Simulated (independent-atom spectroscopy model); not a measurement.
**Neutron scattering length density of TlSbF₆**

Material: TlSbF₆, density 5.551 g/cm³ (from a DFT-relaxed cell). Calculated from tabulated bound coherent scattering lengths (real part) and cross sections, with absorption scaled as 1/v; nuclear scattering only.

Wavelength 2.5 Å.

- Scattering length density: 3.67 × 10⁻⁶ Å⁻²
- Critical q: 0.0136 Å⁻¹
- Absorption coefficient: 0.0887 cm⁻¹
- Incoherent coefficient: 0.00163 cm⁻¹
- N × coherent cross section (no crystal structure): 0.286 cm⁻¹
- 1/e length, absorption and incoherent: 111 mm
- X-ray scattering length density at Cu Kα (rₑNΣf₁, Henke): 39.1 × 10⁻⁶ Å⁻²
